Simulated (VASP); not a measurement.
Wanted: the native input for a VASP 6.6.1 run.

```yaml
Task: relaxation of cell and atoms
Functional: PBE
Potentials_or_basis: VASP PAW PBE potentials, release 64 (Zr_sv_GW, S_GW)
Cutoff: 900 eV
k_mesh: 9 × 9 × 9
Occupations: fermi-dirac, width 0.05 eV
Spin: no spin polarisation
Further_INCAR_settings: ALGO = Normal; EDIFF = 1e-06; IBRION = 2; EDIFFG = -0.005; NSW = 40; ISIF = 3
```

The structure of ZrS lies in POSCAR:

```
ZrS
1.0
    0.0000000000      2.6250000000      2.6250000000
    2.6250000000      0.0000000000      2.6250000000
    2.6250000000      2.6250000000      0.0000000000
Zr S
1 1
Direct
    0.0000000000      0.0000000000      0.0000000000
    0.5000000000      0.5000000000      0.5000000000
```

One way to write it, as run:

INCAR

```
PREC = Accurate ; ENCUT = 900
EDIFF = 1E-6 ; ISMEAR = -1
SIGMA = 0.05 ; LREAL = False
LASPH = True ; NELM = 60
ALGO = Normal ; ISIF = 3
LWAVE = False ; LCHARG = False
GGA = PE ; IBRION = 2
NSW = 40 ; EDIFFG = -0.005
```

KPOINTS

```
regular mesh
0
Gamma
  9 9 9
```

Potentials or basis: VASP PAW PBE potentials, release 64 (Zr_sv_GW, S_GW).

Run with:

```bash
$ cat potpaw_PBE.64/Zr_sv_GW/POTCAR potpaw_PBE.64/S_GW/POTCAR > POTCAR
$ mpirun -np 1 vasp_std > vasp.out
```

It gave:

```yaml
Relaxed_volume: 17.86 Å³/atom
Relaxed_cell: a = 3.697 Å, b = 3.697 Å, c = 3.697 Å, α = 60.00°, β = 60.00°, γ = 60.00°
Space_group_after_relaxing_to_0.05_Å: Fm-3m (No. 225)
Energy_gained_by_relaxing: 1.2 meV/atom
Ionic_steps: 3
Pressure_after_relaxing: 0.0 GPa
```

Wall time 100 s on 1 thread of Intel(R) Xeon(R) Platinum 8375C CPU @ 2.90GHz (Ice Lake), on a shared host, peak memory 0.26 GiB.
